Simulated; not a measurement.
NiO2:

```
Ni O
1.0
     2.79878    0.00000    0.00000
    -1.39939    2.42382    0.00000
     0.00000    0.00000    4.61827
Ni O
1 2
Cartesian
  0.0000 0.0000 2.3091
  0.0000 1.6159 1.3576
  1.3994 0.8079 3.2607
```

The cell comes from a database or a generator and needn't be the stable form of this composition.

Program: an electronic-structure code. Alike in all runs: task band structure; potentials or basis built-in PAW; spin collinear, ferromagnetic start; cell as given; k mesh 11 × 11 × 6; smearing fermi-dirac 0.05 eV.

Problem. Order these runs on this cell by their pressure, lowest first.
A. level PBE; cutoff (eV) 420
B. level LDA; cutoff (eV) 420
C. level r2SCAN; cutoff (eV) 500

Solution. B (-11.3 GPa), C (-5.4 GPa), A (2.9 GPa).

Caveats: the starting moments weren't kept; the PAW data sets come from PBE, with cores solved anew for the run's functional, which leaves a small shift of forces and pressure (some runs); the magnetic or orbital state may not be the lowest (some runs).

Wall times with 3 atoms in the input: PBE band structure, 13 s; LDA band structure, 16 s; r2SCAN band structure, 32 s. They ran on one thread of Intel Xeon at 2.3 GHz. Each time covers all that its run computed. The hosts were shared, and the program was a development build.
